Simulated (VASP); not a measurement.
HfPbO3, 5 atoms in the cell. The structure is cubic, space group Pm-3m (No. 221). The conventional cell has a = 4.166 Å, b = 4.166 Å, c = 4.166 Å, α = 90.00°, β = 90.00°, γ = 90.00°. Around Hf (site symmetry m-3m) lie 6 O at 2.08 Å. Pb (site symmetry m-3m) is surrounded by 12 O at 2.95 Å. Around O (site symmetry 4/mmm) lie 2 Hf at 2.08 Å. The cell comes from a database or a generator and needn't be the stable form of this composition.

```yaml
Program: VASP 6.6.1
Task: density of states
Functional: PBE
Potentials_or_basis: VASP PAW PBE potentials, release 64 (Hf_pv, Pb_d, O)
Cutoff: 520 eV
k_mesh: 8 × 8 × 8
Occupations: gaussian, width 0.02 eV
Spin: no spin polarisation
Dipole_correction: no
k_mesh_for_the_DOS: 12 × 12 × 12
Occupations_for_the_DOS: tetrahedron
Further_INCAR_settings: ALGO = Normal; EDIFF = 1e-06; NBANDS = 29
```

Potentials or basis: VASP PAW PBE potentials, release 64 (Hf_pv, Pb_d, O).

Command:

```console
$ cat potpaw_PBE.64/Hf_pv/POTCAR potpaw_PBE.64/Pb_d/POTCAR potpaw_PBE.64/O/POTCAR > POTCAR
$ cp INCAR.step1 INCAR
$ cp KPOINTS.step1 KPOINTS
$ mpirun -np 1 vasp_std > vasp.out
$ cp INCAR.step2 INCAR
$ cp KPOINTS.step2 KPOINTS
$ mpirun -np 1 vasp_std > vasp.out
```

Hardware: 1 thread of Intel(R) Xeon(R) 6975P-C (Granite Rapids) (shared host).

Question: Estimate the wall time of this run.

Answer: Run time: 44 s on 1 thread of Intel(R) Xeon(R) 6975P-C (Granite Rapids) (shared host), peak memory 0.29 GiB. Counts: scf iterations 8, k points 84.
